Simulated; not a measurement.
LDA, PBE, PBEsol and r²SCAN on SrO

```
CELL_PARAMETERS angstrom
0.00000 2.56980 2.56980
2.56980 0.00000 2.56980
2.56980 2.56980 0.00000
ATOMIC_POSITIONS crystal
Sr 0.00000 0.00000 0.00000
O 0.50000 0.50000 0.50000
```

Atoms are numbered in the order listed.

The cell is COD entry 1100027, as deposited and not checked against the literature; nothing was relaxed. It is an old determination, and later ones may differ.

One fixed cell is solved with several functionals by all-electron LAPW, scalar-relativistically. A positive pressure means that the functional wants a larger cell.

Settings: a Γ-centred 8×8×8 k mesh, Fermi–Dirac smearing of 0.02 eV, basis error target 0.25 meV/atom, no spin polarisation.

Task: One of the runs gave P (GPa) = -4.17, gap over the k mesh and a high-symmetry path (eV) = 3.16, lowest level at Γ above −25 eV, from the valence-band top or, without a gap, the Fermi level (eV) = -14.75. Which setting was it?
A. PBE
B. r²SCAN
C. PBEsol
D. LDA

Result: D. The full set:
```csv
setting,P (GPa),gap over the k mesh and a high-symmetry path (eV),"lowest level at Γ above −25 eV, from the valence-band top or, without a gap, the Fermi level (eV)"
PBE,2.92,3.31,-15.06
LDA,-4.17,3.16,-14.75
PBEsol,-0.92,3.20,-14.97
r²SCAN,1.12,3.79,-16.01
```

Run times: 4 timed runs behind this (inputs of 2 atoms) needed 9.4 to 16 s of wall time each, on one thread (processor not recorded). The program was a development build.
